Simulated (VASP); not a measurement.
# GaP: band gap with a hybrid functional, by functional

GaP, F-43m (no. 216), 2 atoms in the cell.

| Functional | Gap, path and mesh (eV) | Direct gap, path and mesh (eV) | Gap on the mesh (eV) | Direct gap at Γ (eV) |
|---|---|---|---|---|
| HSE06 | 2.30 | 2.81 | 2.31 | 2.81 |
| r2SCAN0 | 3.09 | 3.73 | 3.10 | 3.73 |
| r2SCANh | 2.35 | 2.89 | 2.38 | 2.89 |
| PBE-EpsX | 2.07 | 2.39 | 2.11 | 2.39 |

## Input of the first row

INCAR.step1:
```
SYSTEM = GaP
ALGO = Normal ; EDIFF = 1E-5
ENCUT = 450 ; GGA = PE
GGA_COMPAT = .FALSE. ; ISIF = 2
ISMEAR = 0 ; KPAR = 4
LASPH = .TRUE. ; LCHARG = .FALSE.
LREAL = .FALSE. ; LWAVE = .TRUE.
NBANDS = 16 ; NELM = 150
PREC = Accurate ; SIGMA = 0.02
```

INCAR.step2, as INCAR.step1 but for:
```
- EDIFF = 1E-5
- LWAVE = .TRUE.
+ EDIFF = 1E-6
+ HFSCREEN = 0.2
+ ISTART = 1
+ LHFCALC = .TRUE.
+ LWAVE = .FALSE.
+ PRECFOCK = Fast
```

KPOINTS:
```
k-points
0
Gamma
  6 6 6
```

KPOINTS_OPT:
```
path GXWKGLUWLK,UX
6
line-mode
reciprocal
 0.0000000000  0.0000000000  0.0000000000  G
 0.5000000000  0.0000000000  0.5000000000  X

 0.5000000000  0.0000000000  0.5000000000  X
 0.5000000000  0.2500000000  0.7500000000  W

 0.5000000000  0.2500000000  0.7500000000  W
 0.3750000000  0.3750000000  0.7500000000  K

 0.3750000000  0.3750000000  0.7500000000  K
 0.0000000000  0.0000000000  0.0000000000  G

 0.0000000000  0.0000000000  0.0000000000  G
 0.5000000000  0.5000000000  0.5000000000  L

 0.5000000000  0.5000000000  0.5000000000  L
 0.6250000000  0.2500000000  0.6250000000  U

 0.6250000000  0.2500000000  0.6250000000  U
 0.5000000000  0.2500000000  0.7500000000  W

 0.5000000000  0.2500000000  0.7500000000  W
 0.5000000000  0.5000000000  0.5000000000  L

 0.5000000000  0.5000000000  0.5000000000  L
 0.3750000000  0.3750000000  0.7500000000  K

 0.6250000000  0.2500000000  0.6250000000  U
 0.5000000000  0.0000000000  0.5000000000  X
```

POSCAR:
```
GaP
1.0
    0.0000000000      2.7252500000      2.7252500000
    2.7252500000      0.0000000000      2.7252500000
    2.7252500000      2.7252500000      0.0000000000
Ga P
1 1
Direct
    0.0000000000      0.0000000000      0.0000000000
    0.7500000000      0.7500000000      0.7500000000
```

Commands (each step's output is kept before the next begins):
```
cat potpaw_PBE.64/Ga_d/POTCAR potpaw_PBE.64/P/POTCAR > POTCAR
cp INCAR.step1 INCAR
mpirun -np 4 vasp_std > vasp.out
cp INCAR.step2 INCAR
mpirun -np 4 vasp_std > vasp.out
```

Changes of row 3 against the first:
```
(step 2)
- GGA = PE
- HFSCREEN = 0.2
+ METAGGA = R2SCAN
+ AEXX = 0.1
+ HFRCUT = -1
+ LMIXTAU = True
```

VASP 6.6.1 took 414 s on 4 cores (Intel Xeon Platinum 8488C (Sapphire Rapids)), a shared host.
